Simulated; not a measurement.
## Ga vacancy in GaP

These are results of DFT PBE, scalar-relativistic, plane waves, PAW, not measurements. (420 eV cutoff, 3×3×3 k-mesh, Gaussian smearing of 0.01 eV, collinear spin)

Host crystal, relaxed:

```yaml
crystal:
  lattice:
    - [3.88110, 0.00000, 0.00000]
    - [-1.94055, 3.36113, 0.00000]
    - [0.00000, 0.00000, 6.39383]
  atoms:
    - { symbol: Ga, position: [0.66667, 0.33333, 0.49995] }
    - { symbol: Ga, position: [0.33333, 0.66667, 0.99995] }
    - { symbol: P, position: [0.66667, 0.33333, 0.87405] }
    - { symbol: P, position: [0.33333, 0.66667, 0.37405] }
```

Supercell of 16 atoms, rows in host cell vectors: 0 0 -1; -2 -2 0; 0 2 0. Atoms relax at the host's cell, keeping the symmetry that the supercell leaves at the site. The cell is small, so energies carry finite-size errors of tenths of an eV. The host's Kohn–Sham gap is 1.29 eV. Atoms are taken from and returned to the elements' standard states. Charged cells are corrected for image charges with the computed static dielectric tensor (mean 12.4) and aligned with the host's potential at far atoms (alignment terms reach 1.54 eV). No band-filling term is added, and the Fermi level counts from the host's valence band top.

Starting moments were lost in some runs.

Defect: Ga vacancy set at (0.667, 0.333, 0.500) of the host cell. Before relaxation its nearest neighbours are 3 P at 2.38 Å, 1 P at 2.39 Å.

```json
{"charge": "0", "E_f at the valence band top (eV)": "4.08", "over the neutral state (eV)": "0.00", "moment (μB)": "0.78", "largest move (Å)": "0.05", "atoms near the site": "3 P at 2.33 Å, 1 P at 2.38 Å"}
{"charge": "-1", "E_f at the valence band top (eV)": "4.14", "over the neutral state (eV)": "0.06", "moment (μB)": "0.30", "largest move (Å)": "0.14", "atoms near the site": "3 P at 2.25 Å, 1 P at 2.26 Å"}
{"charge": "-2", "E_f at the valence band top (eV)": "4.81", "over the neutral state (eV)": "0.73", "moment (μB)": "0.04", "largest move (Å)": "0.17", "atoms near the site": "3 P at 2.23 Å, 1 P at 2.25 Å"}
```

Among the charges computed the stable one is 0 at the valence band top, changing to -1 at 0.06 eV, changing to -2 at 0.67 eV. In charge 0, -1, -2 the cell has partly filled bands: a level of the defect may be part filled, the carrier may sit in the host's bands, or levels may cross between the k points, so transitions that involve it are doubtful. Fractional moments come from partly filled bands of the small cell.

Time and hardware: 6 of the runs behind this (inputs of 4 to 16 atoms) took 5.6 s to 2.5 min of wall time each (median 62 s), on 1 to 4 threads of Arm Neoverse V1 or Intel Xeon at 2.5 GHz (Skylake/Cascade Lake), where recorded. For example: PBE single point (16 atoms), 6.8 s on 4 threads; PBE relaxation (3 runs, 15 atoms), 97 s to 2.5 min each on 4 threads. Launch command of the longest: `dft run input.yaml --threads 4 --pin off --max-ram 10240MiB --backend cpu --events-out ev --progress --plain --runs-dir out`. This isn't a like-for-like benchmark. Some machines were shared, so the times are rough. The program was a development build.
